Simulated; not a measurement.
## FeSb2: equilibrium cell

Method: DFT PBE, scalar-relativistic, plane waves, PAW. Each run relaxes cell and atoms to zero pressure from this start:

```cif
data_structure
_symmetry_space_group_name_H-M 'P 1'
_symmetry_Int_Tables_number 1
_cell_length_a 5.8328
_cell_length_b 6.5376
_cell_length_c 3.1973
_cell_angle_alpha 90.000
_cell_angle_beta 90.000
_cell_angle_gamma 90.000
_cell_volume 121.92
loop_
_atom_site_label
_atom_site_type_symbol
_atom_site_fract_x
_atom_site_fract_y
_atom_site_fract_z
_atom_site_occupancy
Fe1 Fe 0.00000 0.00000 0.00000 1
Fe2 Fe 0.50000 0.50000 0.50000 1
Sb1 Sb 0.18800 0.35700 0.00000 1
Sb2 Sb 0.81200 0.64300 0.00000 1
Sb3 Sb 0.68800 0.14300 0.50000 1
Sb4 Sb 0.31200 0.85700 0.50000 1
```

```
plane-wave cutoff : 420 eV
occupation rule   : Gaussian smearing, 0.1 eV
spin treatment    : unpolarised
```

Lengths are those of the conventional cell, space group Pnnm.

```tsv
k-mesh	a (Å)	b (Å)	c (Å)	volume (Å³/atom)	gap on mesh (eV)
1×1×1	7.554	7.954	2.113	21.16	metal
1×1×2	6.043	6.468	3.021	19.68	0.52
4×4×6	5.853	6.524	3.166	20.15	metal
4×4×8	5.847	6.526	3.168	20.14	metal
```

Question: What does 2×2×4 give?

Answer: It gives:

| k-mesh | a (Å) | b (Å) | c (Å) | volume (Å³/atom) | gap on mesh (eV) |
| --- | --- | --- | --- | --- | --- |
| 2×2×4 | 5.818 | 6.501 | 3.209 | 20.23 | metal |

1 further run of this set didn't finish or converge.

Run times: 5 timed runs behind this (PBE cell relaxation; inputs of 6 atoms) needed 11 s to 3.1 min of wall time each (median 54 s), on one thread (processor not recorded). The program was a development build.
